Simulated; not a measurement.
What is wrong with this input? (Ni₃Sn)

Someone meant to compute Ni₃Sn with PBE, plane waves and PAW and wrote this input.

```yaml
crystal:
  lattice:
    - [0.0, 1.58223923, 1.58223923]
    - [1.58223923, 0.0, 1.58223923]
    - [1.58223923, 1.58223923, 0.0]
  atoms:
    - { symbol: Ni, position: [0.5, 0.5, 0.5] }
    - { symbol: Ni, position: [0.25, 0.25, 0.25] }
    - { symbol: Ni, position: [0.75, 0.75, 0.75] }
    - { symbol: Sn, position: [0.0, 0.0, 0.0] }
basis:
  ecutwfc: 420
kpoints:
  mp_grid: { grid: [12, 12, 12] }
hamiltonian:
  xc: pbe
scf:
  occupations: { method: gaussian, width: 0.1 }
  max_iter: 85
output:
  forces: true
  stress: true
  eigenvalues: true
```

Command:

```bash
dft run input.yaml --threads 1 --pin off --max-ram 2560MiB --backend cpu --events-out ev --progress --plain --runs-dir out
```

From the log (HF is the Harris–Foulkes energy, dr2 the density residual in eV):

```text
Pseudopotential: Ni, paw, valence charge 18, recommended cutoff 420 eV (normal)
Pseudopotential: Sn, paw, valence charge 14, recommended cutoff 420 eV (normal)
Crystal: 4 atoms, lattice volume = 7.922 Å³
Basis set: ecut = 420 eV, 169 PW (Γ), exchange–correlation on 30×30×30 points (8 copies of the dense FFT grid, shifted against one another)
Bands: 41, of which v1, the nominal top of the filled ones, is band 34 counted from 1 (33 counted from 0)
Symmetry: 48 space group operations
Space group: Fm-3m (ITA 225), of the structure as read, at distance tolerance 2.0e-5 Å
k-points: 72 of 1728
Initial density: superposition of atomic densities, corrected by the library's trained network
SCF iter   1: HF=-23092.503484 eV  Δρ=2.20e0  dr2=1.95e2
SCF iter   2: HF=-23003.234899 eV  Δρ=1.23e0  dr2=3.93e1
SCF iter   3: HF=-23004.082863 eV  Δρ=4.67e-1  dr2=5.43e0
SCF iter   4: HF=-23012.363004 eV  Δρ=1.85e-1  dr2=5.04e-1
   ...
SCF iter   9: HF=-23015.944061 eV  Δρ=3.74e-4  dr2=4.56e-6
SCF iter  10: HF=-23015.944059 eV  Δρ=1.16e-4  dr2=4.29e-7
SCF iter  11: F=-23015.944059 eV  HF=-23015.944059 eV  Δρ=9.23e-6  dr2=2.30e-9
SCF 1 converged in 11 iterations: F = -23015.944059 eV  dr2 = 2.30e-9
SCF converged after 11 iterations
Free energy (F): -23015.944059 eV
E sigma→0 (E₀):  -23015.941902 eV
Entropy (-TS):   -0.004314 eV (-1.079 meV/atom)
Fermi energy:    138.413289 eV
--- Forces (eV/Å), atoms counted from 1 ---
  atom   1  Ni     0.00000000    -0.00000000     0.00000000
  atom   2  Ni     0.00000000    -0.00000000    -0.00000000
  atom   3  Ni     0.00000000    -0.00000000     0.00000000
  atom   4  Sn    -0.00000000     0.00000000     0.00000000
--- Stress (GPa, compression-positive) ---
    18753.146303       0.000000       0.000000
        0.000000   18753.146303      -0.000000
       -0.000000       0.000000   18753.146303
  P = ⅓ Tr σ = 18753.1463 GPa (187531.463 kbar)
```

**Question.** The run finished without an error. What is wrong all the same?

**Answer.** The fault is lattice vectors converted from bohr twice. Every length is 0.529 of its true value, so the cell is crushed to 15 % of its volume. The cure is the vectors in angstrom.

Mended input, as a difference (which also takes the iteration limit of the reference run):

```diff
 crystal:
   lattice:
-    - [0.0, 1.58223923, 1.58223923]
-    - [1.58223923, 0.0, 1.58223923]
-    - [1.58223923, 1.58223923, 0.0]
+    - [0.0, 2.99, 2.99]
+    - [2.99, 0.0, 2.99]
+    - [2.99, 2.99, 0.0]
 scf:
-  max_iter: 85
```

The mended run converges, with a pressure of -3.26 GPa, no gap. The faulty run's energy lay 132 eV per atom higher.

The mended run took 11 s on 1 thread of Arm Neoverse V1, on a shared host, peak memory 0.41 GiB.